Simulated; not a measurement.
# AlAs: a single-point run

The task is a single-point run on AlAs. The structure is shown as the input types it.

Computed with an electronic-structure code (DFT, LDA, PAW with the program's default frozen-core files, scalar-relativistic; levels and slopes on a fine mesh, independent-particle optical spectra, unless a step's input says otherwise).

## (1) The starting structure

It takes space group F-43m (No. 216, cubic). Conventional cell: a = 5.629 Å, b = 5.629 Å, c = 5.629 Å, α = 90.00°, β = 90.00°, γ = 90.00°. Al (site symmetry -43m) is surrounded by 4 As at 2.44 Å. Around As (site symmetry -43m) lie 4 Al at 2.44 Å.

Structure file:

```
CELL_PARAMETERS angstrom
0.00000 2.81457 2.81457
2.81457 0.00000 2.81457
2.81457 2.81457 0.00000
ATOMIC_POSITIONS crystal
Al 0.00000 0.00000 0.00000
As 0.75000 0.75000 0.75000
```

## (2) The run

The input, input.yaml:

```yaml
crystal:
  lattice:
    - [0.0, 2.81457196639, 2.81457196639]
    - [2.81457196639, 0.0, 2.81457196639]
    - [2.81457196639, 2.81457196639, 0.0]
  atoms:
    - { symbol: Al, position: [0.0, 0.0, 0.0] }
    - { symbol: As, position: [0.75, 0.75, 0.75] }
kpoints:
  mp_grid: { grid: [8, 8, 8] }
scf:
  occupations: { method: fixed }
  convergence: { dr2_threshold: 1.0e-16 }
  max_iter: 60
hamiltonian:
  xc: lda
  pseudopotentials: { kind: paw }
output:
  forces: true
  stress: true
  eigenvalues: true
  eigenstates:
    nscf_kmesh: { grid: [12, 12, 12] }
    de_dk: true
    e_range: [-9, 11.3245607932]
  optics:
    e_range: [0, 20]
    de: 0.2
    sigma: 0.1
    bands: { spectra_wanted_up_to: 20 }
    nscf_kmesh: { grid: [12, 12, 12] }
checkpoint:
  write: ck
  write_wavefunctions: false
```

On the command line:

```bash
dft run input.yaml --threads 1 --pin off --max-ram 3072MiB --backend cpu --events-out ev --progress --plain --runs-dir out
```

Q: Will this input give a usable result? If not, why, and what should change?

The program finished normally. Convergence says nothing about whether the input makes sense.

Look at the input: scf.convergence.dr2_threshold is 1.0e-16. The risk: threshold needlessly tight. Once met, so tight a threshold does no harm; it costs cycles.

Run again and compare: delete scf.convergence.dr2_threshold (the default then holds).

Two timed runs behind this (inputs of 2 atoms) needed 32 s of wall time each, on one thread of Arm Neoverse V1. For example: LDA band structure, 32 s. The hosts were shared, and the program was a development build.
